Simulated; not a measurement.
**Polymorphs of SiO₂**

The calculation used DFT PBE, scalar-relativistic, plane waves, PAW. Settings: cutoff 420 eV, Γ-centred meshes spaced at most about 0.3 Å⁻¹ (2π included), Gaussian smearing. No spin polarisation.

The zero of energy is the elements' standard structures at the same level (O₂ as a molecule); no fitted shifts are applied.

Temperature and zero-point effects are left out. Only the structures computed here compete, so a lower one can exist. No dispersion correction is applied, so the spacing and binding between layers, chains or molecules are poorly described (Pmma, C2 at 13.5 Å³/atom), and this can change margins and order among such cells. Kohn–Sham gaps at this level usually fall short of measured ones.

Invented guesses and database cells were relaxed alike, and ends that match in structure were merged. The 24 lowest of 42 are listed. ΔE counts from the first row. Coordination counts O atoms around Si (those within 1.25 times the shortest such distance or 1.15 times the sum of covalent radii). The ends were matched against large subsets of the Crystallography Open Database and the Materials Project, so a missing match doesn't prove that a structure is unreported.

| # | reached from | type and space group | atoms | Å³/atom | coordination | ΔE (meV/atom) | gap on mesh (eV) | in databases | checks |
| --- | --- | --- | --- | --- | --- | --- | --- | --- | --- |
| 1 | a cell as deposited in COD | I-42d (No. 122) | 6 | 15.5 | Si 4 | 0 | 5.73 | COD | phonons real on a 2×2×2 q mesh, imaginary between its points (to 15i cm⁻¹, which can come from the interpolation) |
| 2 | a relaxed cell, shaken at random and relaxed again | Cc (No. 9) | 12 | 15.7 | Si 4 | 1 | 5.56 | no match | phonons real on a 2×2×1 q mesh, imaginary between its points (to 30i cm⁻¹, which can come from the interpolation) |
| 3 | a Materials Project cell | P4_12_12 (No. 92) | 12 | 15.3 | Si 4 | 3 | 5.52 | Materials Project, matches COD | - |
| 4 | a Materials Project cell | Cc (No. 9) | 12 | 15.7 | Si 4 | 3 | 5.55 | Materials Project | - |
| 5 | a relaxed cell, shaken at random and relaxed again | I4mm (No. 107) | 12 | 16.6 | Si 4 | 4 | 5.52 | no match | - |
| 6 | a Materials Project cell | C222_1 (No. 20) | 12 | 15.7 | Si 4 | 4 | 5.51 | Materials Project | - |
| 7 | a Materials Project cell | P6_322 (No. 182) | 12 | 16.2 | Si 4 | 6 | 5.46 | Materials Project | - |
| 8 | a Materials Project cell | P3_221 (No. 154) | 9 | 13.4 | Si 4 | 10 | 5.68 | Materials Project, matches COD | phonons real on a 2×2×1 q mesh, imaginary between its points (to 41i cm⁻¹, which can come from the interpolation) |
| 9 | 4-connected net, bridging atoms on its edges, bridges bent, changed on relaxing | I4/mmm (No. 139) | 12 | 17.8 | Si 4 | 13 | 5.36 | matches a COD cell | - |
| 10 | 4-connected net, bridging atoms on its edges, bridges bent, changed on relaxing | P6_422 (No. 181) | 9 | 14.0 | Si 4 | 14 | 5.55 | loose match only | imaginary modes on a 2×2×1 q mesh (to 54i cm⁻¹) |
| 11 | a cell as deposited in COD | P6_3/mmc (No. 194) | 12 | 17.3 | Si 4 | 15 | 5.37 | COD | - |
| 12 | a cell as deposited in COD | beta-cristobalite, Fd-3m (No. 227) | 6 | 17.3 | Si 4 | 16 | 5.37 | COD | - |
| 13 | a Materials Project cell | Fddd (No. 70) | 12 | 14.0 | Si 4 | 18 | 5.60 | Materials Project | - |
| 14 | 4-connected net, bridging atoms on its edges | P4_122 (No. 91) | 12 | 14.8 | Si 4 | 19 | 5.53 | no match | phonons real on a 1×1×2 q mesh, imaginary between its points (to 130i cm⁻¹, which can come from the interpolation) |
| 15 | ordered vacancies on the anion sites of rhenium trioxide | Pmma (No. 51) | 6 | 15.6 | Si 4 | 125 | 5.21 | no match | imaginary modes on a 1×4×1 q mesh (to 117i cm⁻¹) |
| 16 | a relaxed cell, shaken at random and relaxed again | C2 (No. 5) | 12 | 14.1 | Si 4 | 139 | 5.00 | no match | - |
| 17 | 4-connected net, bridging atoms on its edges, bridges bent | I4_122 (No. 98) | 12 | 15.2 | Si 4 | 149 | 4.84 | no match | - |
| 18 | a relaxed cell, shaken at random and relaxed again | P-42c (No. 112) | 12 | 12.3 | Si 4 | 184 | 5.15 | no match | - |
| 19 | 4-connected net, bridging atoms on its edges | P4_2/mcm (No. 132) | 24 | 15.7 | Si 4 | 197 | 4.81 | no match | - |
| 20 | a cell as deposited in COD | rutile, P4_2/mnm (No. 136) | 6 | 8.0 | Si 6 | 198 | 5.04 | COD | no imaginary mode on a 2×2×4 q mesh |
| 21 | 3-, 6-connected net | anatase, I4_1/amd (No. 141) | 6 | 8.8 | Si 6 | 244 | 5.80 | no match | no imaginary mode at Γ (other wave vectors untested) |
| 22 | 3-, 6-connected net | Pnma (No. 62) | 12 | 8.7 | Si 6 | 245 | 5.62 | no match | no imaginary mode at Γ (other wave vectors untested) |
| 23 | a relaxed cell, shaken at random and relaxed again | C2 (No. 5) | 3 | 13.5 | Si 4 | 253 | 5.07 | no match | phonons real on a 4×4×1 q mesh, imaginary between its points (to 21i cm⁻¹, which can come from the interpolation) |
| 24 | 3-, 6-connected net | C2/m (No. 12) | 9 | 9.0 | Si 6 | 286 | 5.73 | no match | no imaginary mode on a 2×2×2 q mesh |

The first two are tied within the noise. The first: Space group I-42d (No. 122), tetragonal, a = 5.027 Å, c = 7.379 Å. Si is surrounded by 4 O at 1.63 Å; around O lie 2 Si at 1.63 Å. Its energy over the elements is −2.786 eV/atom. It is a structure that the Crystallography Open Database (COD) lists. Another listed form, in P4_12_12, lies only 3 meV/atom higher, within the functional's error.

```
CELL_PARAMETERS angstrom
-2.51337 2.51337 3.68939
2.51337 -2.51337 3.68939
2.51337 2.51337 -3.68939
ATOMIC_POSITIONS crystal
Si 0.00000 0.00000 0.00000
Si 0.75000 0.25000 0.50000
O 0.96701 0.62500 0.84201
O 0.37500 0.21701 0.34201
O 0.78299 0.12500 0.15799
O 0.87500 0.03299 0.65799
```

The second: Space group Cc (No. 9), monoclinic, a = 8.742 Å, b = 5.146 Å, c = 8.833 Å, β = 108.9°. Si on its first site has 4 O at 1.62–1.63 Å; Si on its second site has 4 O at 1.62–1.63 Å; O on its first site is surrounded by 2 Si at 1.63 Å; O on its second site is surrounded by 2 Si at 1.62 Å; 2 more sites not described. Counting O atoms around Si, the first and the second both have Si 4. Shaken at random and relaxed again, row 1 came back. Shaken at random and relaxed again, row 12 falls into row 2, 15 meV/atom lower, so it is a saddle point or a shallow minimum. Shaken at random and relaxed again, row 14 came back. Shaken at random and relaxed again, row 17 falls into row 16, 10 meV/atom lower, so it is a saddle point or a shallow minimum. Shaken at random and relaxed again, row 2 came back. Shaken at random and relaxed again, row 21 came back. Shaken at random and relaxed again, row 24 came back. Shaken at random and relaxed again, row 9 falls into row 5, 9 meV/atom lower, so it is a saddle point or a shallow minimum. Cells without such a test can be saddle points.

```
Si O
1.0
     4.37111   -2.57288    0.00000
     4.37111    2.57288    0.00000
    -2.86479    0.00000    8.35527
Si O
4 8
Direct
  0.85000 0.40035 0.12535
  0.40035 0.85000 0.62535
  0.47930 0.02028 0.00015
  0.02028 0.47930 0.50016
  0.57463 0.69857 0.05251
  0.25379 0.12960 0.52613
  0.71637 0.15787 0.10887
  0.15787 0.71637 0.60886
  0.12960 0.25379 0.02613
  0.69857 0.57463 0.55251
  0.97073 0.49826 0.31301
  0.49826 0.97073 0.81301
```

Some types were kept out of the candidates beforehand, so the set may lack a known form.

The fourteen lowest structures all keep silicon tetrahedral and span only 19 meV/atom, although their volumes differ widely. Stiff, partly covalent Si–O bonds fix the tetrahedron, while the soft Si–O–Si hinge lets the framework fold at little cost. Ideal β-cristobalite shows this: its straight bridges bend on relaxation, and the cell contracts as the energy falls, in keeping with the usual view of the cubic phase as a dynamic average over tilted domains. Tetrahedral coordination alone doesn't ensure low energy, however; the fourfold structures from 125 meV/atom upward probably contain strained bridges or small rings.

The order at the bottom disagrees with experiment. α-Quartz (P3₂21), the stable form at ambient conditions, lies 10 meV/atom above the first row and above α-cristobalite (P4₁2₁2). PBE's known bias towards open silica frameworks, possibly together with missing dispersion, is the likely cause, so the I-42d structure shouldn't be read as the true ground state. Rutile-type stishovite is costly here but by far compact enough for pressure to favour it.
